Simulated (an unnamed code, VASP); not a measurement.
# MgTe in VASP and in the unnamed code

```xyz
2
Lattice="0.0000 3.4906 2.9734 3.4906 0.0000 2.9734 3.4906 3.4906 0.0000" Properties=species:S:1:pos:R:3 pbc="T T T"
Mg    0.0000    0.0000    0.0000
Te    5.2358    5.2358    4.4602
```

Change from the starting cell: strain +0.080 along x and y, -0.080 along z, atoms carried along.

Alike in both runs: task single point; functional LDA; k mesh 8 × 8 × 8; occupations gaussian, width 0.05 eV; no spin polarisation.

|  | VASP | unnamed code |
| --- | --- | --- |
| version | VASP 6.6.1 | unnamed code |
| potentials or method | VASP PAW LDA potentials, release 64 (Mg, Te) | scalar-relativistic, plane waves, PAW |
| plane-wave cutoff (eV) | 520 | 420 |
| valence electrons in the cell | 8 | 26 |

VASP gave:

- gap on the k mesh at the Fermi level (eV): 1.59
- least direct gap on the mesh (eV): 1.59
- pressure (GPa): -3.9
- largest component of the traceless stress (GPa): 1.44

Question: Estimate the unnamed code's values.

Answer: gap on the k mesh at the Fermi level (eV): 1.57; least direct gap on the mesh (eV): 1.57; pressure (GPa): -3.8; largest component of the traceless stress (GPa): 1.44.

The two sets of potentials don't hold the same shells in valence.

Caveats: spin-orbit coupling is left out, which moves the levels of the heavy elements.
